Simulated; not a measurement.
One structure, 3 elements: Ca4As2O, Ca4Sb2O, Ca4Bi2O

Plane-wave DFT with scalar-relativistic PAW potentials, cutoff 420 eV, Γ-centred meshes chosen by cell and gap, Gaussian smearing with energies taken to zero width. Every cell was relaxed (cell and atoms) in a run of its own, within the symmetry of its start. Functional: PBE.

All members share space group I4/mmm and the same sites; only the element on one set of sites changes (As, Sb, Bi). Members needn't be the stable form of their composition. Energies over the elements, where given, are against the elements' standard states in the same functional (H₂, N₂, O₂ and halogens uncorrected, Hg as a solid). The first member:

Space group I4/mmm (No. 139). a = 4.557 Å, b = 4.557 Å, c = 15.480 Å, α = 90.00°, β = 90.00°, γ = 90.00°
| atom | site | symmetry | x | y | z |
| --- | --- | --- | --- | --- | --- |
| Ca | 4e | 4mm | 0.5000 | 0.5000 | 0.1717 |
| Ca | 4c | mmm. | 0.5000 | 0.0000 | 0.0000 |
| As | 4e | 4mm | 0.5000 | 0.5000 | 0.3628 |
| O | 2b | 4/mmm | 0.5000 | 0.5000 | 0.0000 |

Question: How do size, gap and binding change down the group?

Answer:
| compound | V (Å³/atom) | a (Å) | c (Å) | gap on mesh (eV) | energy over elements (eV/atom) |
| --- | --- | --- | --- | --- | --- |
| Ca4As2O | 22.97 | 4.557 | 15.480 | 1.23 | -1.717 |
| Ca4Sb2O | 25.85 | 4.701 | 16.373 | 0.92 | -1.634 |
| Ca4Bi2O | 26.92 | 4.762 | 16.622 | 0.82 | -1.517 |

Over the series the volume grows at each step down the group; the gap narrows; binding against the elements weakens.

Spin-orbit coupling is left out, which matters for the bands of heavy elements. For Tl, Pb and Bi spin-orbit coupling shifts energies too.

Timing: 8 timed runs behind this took 4 to 44 s of wall time each (median 25 s), on 1 to 4 threads of various Arm Neoverse and Intel Xeon processors (where recorded). Launch command of the longest: `dft run input.yaml --threads 4 --pin off --max-ram 9216MiB --backend cpu --events-out ev --progress --plain --runs-dir out`. Some hosts were shared with other jobs. The program was a development build.
